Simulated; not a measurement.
This script for a band structure of Ti, space group Fm-3m with the program, Python API holds a mistake.

Script `bands_ti.py`:
```python
'''Band structure of Ti.'''

import logging
import sys

import dft as az
import numpy as np

logging.basicConfig(stream=sys.stdout, format='[%(levelname)s] %(message)s')
logger = logging.getLogger('calc')
logger.setLevel(logging.INFO)

K_DENSITY = 3.1
N_EMPTY = 8

vectors = np.array([
    [0.0, 2.03, 2.03],
    [2.03, 0.0, 2.03],
    [2.03, 2.03, 0.0],
])
ti = az.Lattice.of(vectors).atom('Ti', (0.0, 0.0, 0.0))

# high-symmetry points in fractions of the reciprocal vectors
path = [
    ('K', (0.375, 0.375, 0.75)),
    ('G', (0.0, 0.0, 0.0)),
    ('L', (0.5, 0.5, 0.5)),
    ('W', (0.5, 0.25, 0.75)),
    ('X', (0.5, 0.0, 0.5)),
]
base = (
    ti.calculation()
    .kpoints(density=K_DENSITY)
    .basis(41 * az.Ry)
    .functional(az.Functional.LDA)
    .occupations(az.OccupationsMethod.FERMI_DIRAC, width=150 * az.meV)
    .band_structure([point for _, point in path], intervals=4)
    .scf(extra_bands=N_EMPTY)
)
outcome = base.run()
report = outcome.report

logger.info(f'free energy      {report["free_energy_ev"]:.5f} eV')
logger.info(f'per atom         {report["free_energy_ev"] / len(outcome.lattice.sites):.5f} eV')
logger.info(f'SCF iterations   {report["n_iterations"]}  (converged: {report["converged"]})')

bands = outcome.band_structure
fermi = bands.fermi_energy_ev
logger.info(f'zero of the bands: {fermi:.3f} eV, the Fermi level found on the SCF mesh')
for spin, channel in enumerate(bands.channels):
    print('channel', spin, '- computed levels within 8 eV of the Fermi level')
    for i, (label, _) in enumerate(path):
        levels = channel.eigenvalues_ev[i * 4] - fermi
        print(f'  {label:3s}', ' '.join(f'{e:7.3f}' for e in levels if abs(e) < 8))
```

Running `python bands_ti.py` prints:
```text
[INFO] free energy      -2450.30023 eV
[INFO] per atom         -2450.30023 eV
[INFO] SCF iterations   6  (converged: True)
Traceback (most recent call last):
  File "bands_ti.py", line 48, in <module>
    fermi = bands.fermi_energy_ev
            ^^^^^^^^^^^^^^^^^^^^^
AttributeError: 'builtin_function_or_method' object has no attribute 'fermi_energy_ev'
```

Why does it end like this?

The fault: a method is named but not called. The change:

```diff
--- before
+++ after
@@ -46,3 +46,3 @@
 
-bands = outcome.band_structure
+bands = outcome.band_structure()
 fermi = bands.fermi_energy_ev
```

After the fix:

```console
$ python bands_ti.py
[INFO] free energy      -2450.30023 eV
[INFO] per atom         -2450.30023 eV
[INFO] SCF iterations   6  (converged: True)
[INFO] zero of the bands: 13.557 eV, the Fermi level found on the SCF mesh
channel 0 - computed levels within 8 eV of the Fermi level
  K    -1.826  -1.277   0.745   2.658   3.596   7.510
  G    -6.095   0.872   0.872   0.872   2.569   2.569
  L    -2.668   0.733   0.733   0.815   3.732   3.732
  W    -1.615  -0.391  -0.391   2.177   4.045
  X    -2.718  -1.832   3.069   3.703   4.043   4.043
```

Total energies depend on the potentials; only differences at equal settings carry meaning. For a metal this k-point mesh is coarse: on a finer one energies can move by several to tens of meV an atom and pressures by half a GPa or more, differences at one mesh by less. A Fermi-Dirac width this large means warm electrons, whose thermal share enters the free energy. This isn't the structure that Ti takes at ambient conditions. Gaps and levels are Kohn-Sham values on a finite set of k-points. Wall time of the script: 0.9 s on 1 thread of Intel(R) Xeon(R) 6975P-C (Granite Rapids), on a shared host, peak memory 0.35 GiB.
